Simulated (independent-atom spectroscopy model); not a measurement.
# Al₄Bi₂O₉: microprobe k-ratios

Material: Al₄Bi₂O₉, density 6.236 g/cm³ (from a DFT-relaxed cell). Simulated microprobe data: single-scattering Monte Carlo (8000 tracks, Dirac elastic cross sections, Joy-Luo stopping), k-ratios against notional pure-element standards, absorption on the way out, no fluorescence or Coster-Kronig feeding. H to Be give no line. Absorption of lines under 1 keV comes from tables that are poor there, so their k-ratios are uncertain by tens of per cent; lines near an edge of the matrix are ill-defined too.

Input settings:

```yaml
task: "epma"
elements: ["Al", "Bi", "O"]
counts: [4, 2, 9]
density: 6.236   # g/cm^3
beam_energy: 10.0   # keV
take_off_angle: 40   # deg
```

Beam 10 keV at normal incidence, take-off angle 40°.

| line | mass share (%) | k-ratio | k / mass fraction | escaping fraction | mean depth (nm) |
| --- | --- | --- | --- | --- | --- |
| Al Kα | 16.1 | 0.157 | 0.97 | 0.77 | 150 |
| Bi Mα | 62.4 | 0.502 | 0.80 | 0.89 | 140 |
| O Kα | 21.5 | 0.141 | 0.66 | 0.40 | 160 |

Run: 0.40 s of CPU time on 1 thread of Intel(R) Xeon(R) Processor @ 2.60GHz (shared host), peak memory 0.87 GiB. The time includes the standards where they had not yet been cached.
